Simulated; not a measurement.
# BaO2: band structure with LDA

The system is BaO2.

```
Ba O
1.0
    -1.90080    1.90080    3.38930
     1.90080   -1.90080    3.38930
     1.90080    1.90080   -3.38930
Ba O
1 2
Direct
  0.00000 0.00000 0.00000
  0.60930 0.60930 0.00000
  0.39070 0.39070 0.00000
```

```json
{
  "Program": "unnamed code",
  "Task": "band structure",
  "Functional": "LDA",
  "Potentials or basis": "built-in PAW",
  "Cutoff": "420 eV (not typed: the program's choice for these potentials)",
  "k mesh": "10 × 10 × 10",
  "Occupations": "fermi-dirac, width 0.05 eV",
  "Spin": "no spin polarisation",
  "Path": "[[\"G\", \"X\", \"Y\", \"S\", \"G\", \"Z\", \"S1\", \"N\", \"P\", \"Y1\", \"Z\"], [\"X\", \"P\"]]",
  "Points for each segment of the path": "14"
}
```

The pressure is -5.2 GPa and the largest force is 0.576 eV/Å. The band gap on the k mesh is 2.05 eV, direct and the band gap along the path is 2.05 eV, direct.

Forces on the atoms (eV/Å):
```
Ba   0.000  0.000  0.000
O    0.000  0.000 -0.576
O    0.000  0.000  0.576
```

Stress tensor (GPa, compression positive):
```
-4.41  0.00  0.00
 0.00 -4.41  0.00
 0.00  0.00 -6.81
```

Levels at the corners of the path, in eV from the valence-band top:
| point | band 8 | band 9 | band 10 | band 11 | band 12 | band 13 | band 14 | band 15 |
| --- | --- | --- | --- | --- | --- | --- | --- | --- |
| Γ | -3.55 | -3.55 | -1.19 | -1.19 | 3.25 | 4.49 | 4.97 | 7.25 |
| X | -3.18 | -3.14 | -2.34 | -0.25 | 4.67 | 6.33 | 6.62 | 7.74 |
| Y | -4.05 | -3.29 | -1.61 | -0.19 | 4.55 | 5.94 | 6.43 | 7.44 |
| S | -4.47 | -4.35 | -0.32 | -0.22 | 4.36 | 4.37 | 5.55 | 7.59 |
| Γ | -3.55 | -3.55 | -1.19 | -1.19 | 3.25 | 4.49 | 4.97 | 7.25 |
| Z | -3.51 | -3.51 | 0.00 | 0.00 | 2.05 | 4.20 | 5.85 | 7.93 |
| S1 | -4.47 | -4.35 | -0.32 | -0.22 | 4.36 | 4.37 | 5.55 | 7.59 |
| N | -4.80 | -4.64 | -0.51 | -0.40 | 3.04 | 4.93 | 5.99 | 7.26 |
| P | -3.25 | -3.25 | -1.23 | -1.23 | 3.41 | 6.42 | 6.42 | 6.64 |
| Y1 | -4.05 | -3.29 | -1.61 | -0.19 | 4.55 | 5.94 | 6.43 | 7.44 |
| Z | -3.51 | -3.51 | 0.00 | 0.00 | 2.05 | 4.20 | 5.85 | 7.93 |
| X | -3.18 | -3.14 | -2.34 | -0.25 | 4.67 | 6.33 | 6.62 | 7.74 |
| P | -3.25 | -3.25 | -1.23 | -1.23 | 3.41 | 6.42 | 6.42 | 6.64 |

Run time: 4.2 s on 2 threads of Arm Neoverse V2, on a shared host, peak memory 0.35 GiB.

Caveat: the pressure holds a Pulay correction of +0.7 GPa for the finite cutoff; spin-orbit coupling is left out, which moves the levels of the heavy elements; the PAW data sets come from PBE, with cores solved anew for the run's functional, which leaves a small shift of forces and pressure.
